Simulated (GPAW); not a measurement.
Runs of GPAW 26.7.0 on SiC (Moissanite). Symmetry: P6_3mc, No. 186, hexagonal system. Conventional cell: a = 3.076 Å, b = 3.076 Å, c = 5.048 Å, α = 90.00°, β = 90.00°, γ = 120.00°. Si (site symmetry 3m) has 4 C at 1.87 to 1.94 Å as nearest neighbours. C (site symmetry 3m) is surrounded by 4 Si at 1.87 to 1.94 Å. 

| task | level | potentials or basis | cell | k mesh | cutoff (eV) | smearing | band path | band points | optimizer | fmax | max steps | mesh quality | gap on the mesh (eV) | pressure (GPa) | relaxed volume (Å³/atom) | largest force (eV/Å) |
| --- | --- | --- | --- | --- | --- | --- | --- | --- | --- | --- | --- | --- | --- | --- | --- | --- |
| band structure | PBE | SG15 ONCV 1.2, pw | as given | 7 × 7 × 4 | 1100 | fermi-dirac 0.05 eV | GMKGALHA,LM,KH | 60 | - | - | - | not flagged | - | 3.9 | - | 0.75 |
| relaxation of cell and atoms | rSCAN | GPAW PAW data sets (gpaw-data 1.2.1), pw | relaxed | 7 × 7 × 4 | 800 | fermi-dirac 0.05 eV | - | - | BFGS | 0.05 eV/Å | 100 | not flagged | 2.99 | -0.1 | (a) | 0.05 |
| relaxation of cell and atoms | AM05 | PAW data sets generated in the run's folder for this functional, pw | relaxed to 1 GPa | 7 × 7 × 4 | 800 | fermi-dirac 0.05 eV | - | - | BFGS | 0.01 eV/Å | 60 | not flagged | 2.45 | 1.0 | - | - |
| relaxation of cell and atoms | M06-L | GPAW PAW data sets (gpaw-data 1.2.1), pw | relaxed | 7 × 7 × 4 | 800 | fermi-dirac 0.05 eV | - | - | BFGS | 0.01 eV/Å | 100 | not flagged | 2.60 | 0.0 | (b) | - |

Alike in all rows: no spin polarisation.

Q: Estimate the missing entries.

A: (a) 10.34; (b) 10.19.

Caveats: the real-space grid changes only in steps as the cell moves (some runs); an odd mesh through Γ misses points on the zone boundary, where band edges often lie (some runs); the PAW data sets were made with another functional, which shifts forces and pressure a little (some runs).

Wall-clock times with 4 atoms in the input: PBE band structure, 69 s; AM05 cell relaxation, 1.7 min; rSCAN cell relaxation, 5.2 min; M06-L cell relaxation, 28 min. They ran on one thread of Arm Neoverse V1 or Arm Neoverse V2. Each time covers all that its run computed. The hosts were shared with other jobs.
